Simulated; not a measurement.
**¹³⁵Ba nuclear quadrupole resonance in Ba₄LaTiNb₃O₁₅**

Cell: a computed structure from the Materials Project (it need not be an observed phase).

Space group P3m1 (No. 156); a = 5.8112, c = 11.8468 Å, γ = 120.00°.

| site | Wyckoff | site symmetry | x | y | z |
| --- | --- | --- | --- | --- | --- |
| Ba1 | 1c | 3m. | 0.6667 | 0.3333 | 0.4253 |
| Ba2 | 1a | 3m. | 0.0000 | 0.0000 | 0.5748 |
| Ba3 | 1b | 3m. | 0.3333 | 0.6667 | 0.0021 |
| Ba4 | 1c | 3m. | 0.6667 | 0.3333 | 0.7950 |
| La | 1a | 3m. | 0.0000 | 0.0000 | 0.2140 |
| Ti | 1c | 3m. | 0.6667 | 0.3333 | 0.1057 |
| Nb7 | 1b | 3m. | 0.3333 | 0.6667 | 0.6840 |
| Nb8 | 1b | 3m. | 0.3333 | 0.6667 | 0.3074 |
| Nb9 | 1a | 3m. | 0.0000 | 0.0000 | 0.9018 |
| O10 | 3d | .m. | 0.0027 | 0.5014 | 0.6104 |
| O13 | 3d | .m. | 0.6759 | 0.8380 | 0.3763 |
| O16 | 3d | .m. | 0.9946 | 0.4973 | 0.1929 |
| O19 | 3d | .m. | 0.6707 | 0.8353 | 0.8089 |
| O22 | 3d | .m. | 0.8359 | 0.1641 | 0.0081 |

One atom of each set is listed.

The numbers come from a DFT calculation (r2SCAN, plane waves and PAW, scalar-relativistic, 500 eV cutoff, Γ-centred 5×5×2 k-points, Fermi–Dirac smearing 0.02 eV).

¹³⁵Ba: I = 3/2, Q = 153.0 mb (year-2017 value). Static lattice, zero field.

Question: At which frequencies do the ¹³⁵Ba NQR lines lie?

Answer: For I = 3/2 there is one line, ν = (|C_Q|/2)(1 + η²/3)^½.

```
site  atoms  V_zz (10²¹ V/m²)  C_Q (MHz)     η  line frequencies (MHz)
 Ba1      1             -2.03      -7.50  0.00                    3.75
 Ba2      1              3.00       11.1  0.00                    5.55
 Ba3      1             -1.97      -7.30  0.00                    3.65
 Ba4      1             -1.78      -6.58  0.00                    3.29
```

Question: And for 137Ba (I = 3/2, Q = 236.0 mb) on Ba2?

Answer: C_Q scales with Q to 17.1 MHz, with lines at 8.56 MHz.

An axis of threefold or higher order runs through Ba1, Ba2, Ba3 and Ba4, so V_zz lies along it and η is zero.

At this cell the r2SCAN pressure is -7 GPa, so with r2SCAN the cell would shrink if it were relaxed. The entry's cell may itself be off. The largest force is 1.0 eV/Å, so the atoms aren't at the calculated equilibrium and relaxing them would move these values. Without spin–orbit coupling (the program notes it for Ba) the gradients can shift by some per cent, and by up to a factor of two, as the program warns.

Timing: the run behind this (24 atoms in its input) took 2.4 min of wall time on one thread of Arm Neoverse V2. The command was `dft run input.yaml --threads 1 --pin off --max-ram 2560MiB --backend cpu --events-out ev --progress --plain --runs-dir out`. The host was shared, so the time is rough. The program was a development build.
